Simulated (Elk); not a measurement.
# Density of states of Sc

```xyz
2
Lattice="3.2912 0.0000 0.0000 -1.6456 2.8503 0.0000 0.0000 0.0000 5.3326" Properties=species:S:1:pos:R:3 pbc="T T T"
Sc    0.0000    1.9002    1.3331
Sc    1.6456    0.9501    3.9994
```

The cell is the one relaxed in the Materials Project (mp-67), not relaxed further here; entries there can be hypothetical.

Runs of this kind can end on a higher state of the open shell or of the magnetic order, so this needn't be the ground state of the method.

Method: Elk 11.2.3 with local patches, DFT, PBE, all-electron APW+lo, Dirac cores, scalar-relativistic bands.

Settings: a Γ-centred 12×12×6 k mesh, Fermi–Dirac smearing of 0.0272 eV, R·Kmax = 8 on the mean sphere radius, lmax = 10, spin-polarised from start moments Sc1 up, Sc2 up, ending with a cell moment of 0.82 μB; no run of a second program bears this one out, and levels, gaps and moments can depend on Elk's basis and start.

States per eV and cell, averaged over 0.6 eV, from -5.5 to 5.9 eV, with energies (bin centres) from the Fermi level; empty bins are left out. The partial columns, the largest 4 alone, are parts inside the muffin-tin spheres by angular momentum, or the part between the spheres (interstitial), summed over atoms of an element and both spins.

```csv
E (eV),spin-up,spin-down,Sc d,interstitial,Sc p,Sc s
-5.3,0.01,0.00,0.00,0.01,0.00,0.00
-4.8,0.09,0.04,0.00,0.10,0.00,0.03
-4.2,0.16,0.12,0.00,0.21,0.01,0.06
-3.6,0.22,0.18,0.01,0.30,0.02,0.07
-3.0,0.30,0.25,0.02,0.41,0.03,0.09
-2.4,0.43,0.35,0.07,0.56,0.04,0.11
-1.9,0.73,0.55,0.24,0.85,0.06,0.13
-1.3,0.92,0.91,0.53,1.09,0.08,0.12
-0.7,1.44,1.08,1.03,1.33,0.11,0.05
-0.1,1.90,1.63,1.61,1.72,0.18,0.02
0.5,1.06,1.55,1.37,1.12,0.11,0.01
1.0,2.37,1.98,2.62,1.57,0.14,0.01
1.6,2.03,2.33,3.02,1.23,0.08,0.01
2.2,1.43,1.66,2.38,0.68,0.03,0.01
2.8,1.49,1.38,2.37,0.47,0.02,0.00
3.3,2.76,2.26,4.38,0.60,0.03,0.01
3.9,1.83,2.58,3.88,0.47,0.04,0.01
4.5,0.73,0.82,1.18,0.28,0.06,0.02
5.1,0.57,0.59,0.75,0.31,0.08,0.03
5.7,0.25,0.40,0.36,0.21,0.05,0.02
```

Which of the resolved shells contributes most within 0.3 eV of the Fermi level?

Sc d, with 47 % of all states there; Sc p follows with 5 %.

Where is the centre of the filled Sc d states between -15 eV and the top of the filled states?

-0.78 eV from the Fermi level.

Cost: the Elk run behind this (2 atoms in its input) took 3 min (wall time) on one thread (processor not recorded).
